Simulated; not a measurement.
Calculated ⁴³Ca NMR of the central transition for CaSiO3

Cell: a Materials Project structure (computed, not necessarily an observed phase).

```cif
data_CaSiO3
_symmetry_space_group_name_H-M 'P-1'
_symmetry_Int_Tables_number 2
_cell_length_a 6.7405
_cell_length_b 6.7860
_cell_length_c 9.4121
_cell_angle_alpha 69.274
_cell_angle_beta 83.662
_cell_angle_gamma 75.811
loop_
_atom_site_label
_atom_site_type_symbol
_atom_site_symmetry_multiplicity
_atom_site_Wyckoff_symbol
_atom_site_fract_x
_atom_site_fract_y
_atom_site_fract_z
Ca1 Ca 2 i 0.9222 0.5840 0.6629
Ca3 Ca 2 i 0.5885 0.2383 0.6508
Ca5 Ca 2 i 0.7635 0.7431 0.0004
Si7 Si 2 i 0.0386 0.0240 0.7004
Si9 Si 2 i 0.2700 0.7721 0.9840
Si11 Si 2 i 0.3871 0.6651 0.7055
O13 O 2 i 0.2379 0.9055 0.6139
O15 O 2 i 0.9530 0.2732 0.5983
O17 O 2 i 0.8559 0.8926 0.7373
O19 O 2 i 0.1342 0.0043 0.8635
O21 O 2 i 0.6121 0.1594 0.9073
O23 O 2 i 0.8711 0.4017 0.9388
O25 O 2 i 0.7360 0.5259 0.2577
O27 O 2 i 0.4187 0.3778 0.4062
O29 O 2 i 0.5498 0.3099 0.1362
```

One atom of each set is listed.

All values are calculated (DFT, PBE, plane waves and PAW, scalar-relativistic, 420 eV cutoff, Γ-centred 3×3×2 k-points, Fermi–Dirac smearing 0.02 eV), not measured.

⁴³Ca has I = 7/2 and Q = -40.80 mb (Pyykkö 2018); at 18.8 T its Larmor frequency is ν₀ = 53.9 MHz. Only the quadrupole interaction is simulated: positions count from each site's isotropic chemical shift, and J coupling is left out, as are shift anisotropy and dipolar coupling, which fast spinning averages.

**Question.** Give C_Q, η, the quadrupolar product P_Q = |C_Q|(1 + η²/3)^½, the second-order isotropic shift and the breadth of the pattern (fast magic-angle spinning) for each Ca site.

**Answer.** 

```
site                             first shell  C_Q (MHz)     η  P_Q (MHz)  δ_QIS (ppm)  breadth (kHz)
 Ca1                      6 O at 2.35–2.48 Å      -2.05  0.68       2.21        -4.27          0.530
 Ca3  6 O at 2.30–2.63 Å; also 1 O at 3.01 Å      -3.78  0.99       4.36        -16.7           1.97
 Ca5                      8 O at 2.36–2.75 Å      -3.33  0.69       3.59        -11.3           1.40
```

δ_QIS = −(ν_Q²/30ν₀²)[I(I+1) − 3/4](1 + η²/3) × 10⁶ ppm with ν_Q = 3|C_Q|/[2I(2I−1)]; it falls as 1/B₀² in ppm, and the breadth as 1/B₀ in kHz.

The run took 49 s of wall time (49 s of CPU time) and 0.82 GiB at its peak, on 1 thread of Arm Neoverse V2 (aarch64; 8 cores open to the job, memory cap 3.0 GiB, no GPU), a shared host with a load of 0.4 a core.
